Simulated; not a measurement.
The system is EuGe3Ir.

```xyz
5
Lattice="-2.2362 2.2362 5.0674 2.2362 -2.2362 5.0674 2.2362 2.2362 -5.0674" Properties=species:S:1:pos:R:3 pbc="T T T"
Ir    0.0000    0.0000    3.5240
Eu    0.0000    0.0000    0.0036
Ge    0.0000    0.0000    5.9226
Ge    0.0000    2.2362    2.4838
Ge    2.2362    0.0000    2.4838
```

The cell is a database's computed one.

Program: an electronic-structure code. Alike in all runs: potentials or basis built-in PAW; cell as given; smearing fermi-dirac 0.05 eV.

Problem. Order these runs on this cell by their pressure, lowest first.
A. level BLYP; spin collinear, ferromagnetic start; k mesh 8 × 8 × 8; cutoff (eV) 420; points for each segment of the path 14
B. level LDA; spin collinear, ferromagnetic start; k mesh 8 × 8 × 8; cutoff (eV) 420; points for each segment of the path 14
C. level r2SCAN; spin non-collinear, ferromagnetic start, SOC; k mesh 6 × 6 × 6; cutoff (eV) 500; points for each segment of the path 14
D. level PBEsol; spin collinear, ferromagnetic start; k mesh 8 × 8 × 8; cutoff (eV) 420

Solution. B (-7.3 GPa), D (-4.7 GPa), C (-2.9 GPa), A (5.6 GPa).

Caveats: the PAW data sets come from PBE, with cores solved anew for the run's functional, which leaves a small shift of forces and pressure; the potentials were made for another functional, which shifts forces and pressure (some runs); the magnetic or orbital state may not be the lowest (some runs).

Not every run made on this cell is shown here.

Wall times with 5 atoms in the input: PBEsol single point, 47 s; BLYP band structure, 96 s; LDA band structure, 1.7 min; r2SCAN band structure with spin-orbit coupling, 18 min. They ran on 2 threads of various AMD EPYC, Arm Neoverse and Intel Xeon processors. The times give a sense of scale, and aren't a controlled comparison. The hosts were shared, and the program was a development build.
